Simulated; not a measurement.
## Two inputs for YVO₄

Cell: an entry of the Crystallography Open Database (COD), atoms as given.

```cif
data_YVO4
_symmetry_space_group_name_H-M 'I4_1/amd:1'
_symmetry_Int_Tables_number 141
_cell_length_a 7.1183
_cell_length_b 7.1183
_cell_length_c 6.2893
_cell_angle_alpha 90.000
_cell_angle_beta 90.000
_cell_angle_gamma 90.000
loop_
_atom_site_label
_atom_site_type_symbol
_atom_site_symmetry_multiplicity
_atom_site_Wyckoff_symbol
_atom_site_fract_x
_atom_site_fract_y
_atom_site_fract_z
Y Y 4 a 0.0000 0.5000 0.2500
V V 4 b 0.0000 0.0000 0.5000
O O 16 h 0.0000 0.1842 0.3258
```

One atom of each set is listed; the run and its k-mesh use a cell of 12 atoms with edges of 5.93, 5.93, 5.93 Å.

Reference run. Method: Kohn–Sham DFT, PBE, plane waves and PAW, scalar-relativistic, 420 eV cutoff, Γ-centred 5×5×5 k-points, Fermi–Dirac smearing 0.02 eV.

Q: The input is changed as follows: `hamiltonian.xc`: pbe → r2scan. What happens to V_zz (10²¹ V/m²) and η?

A: 

| site | V_zz reference | η reference | V_zz changed | η changed |
| --- | --- | --- | --- | --- |
| Y | 4.35 | 0.00 | 4.30 | 0.00 |
| V | -4.07 | 0.00 | -4.18 | 0.00 |
| O | 1.75 | 0.97 | 1.99 | 0.70 |

The largest change of V_zz is on O, from 1.75 to 1.99. In per cent, |V_zz| changes by -1 on Y, +3 on V, +14 on O (all sites that start above 0.5). Where |V_zz| stays above 0.1, η moves most on O, from 0.97 to 0.70. The cutoff that the program takes moves with it, from 420 to 500 eV. SCF iterations: 7 and 9.

On the reference run: Without spin–orbit coupling (the program notes it for Y) the gradients can shift by some per cent, and by up to a factor of two, as the program warns.

Time and hardware: of two timed runs behind this (inputs of 12 atoms), the shorter took 13 s of wall time and the longer 27 s, on one thread of Arm Neoverse V2. Launch command: `dft run input.yaml --threads 1 --pin off --max-ram 2560MiB --backend cpu --events-out ev --progress --plain --runs-dir out`. The hosts were shared, and the program was a development build.
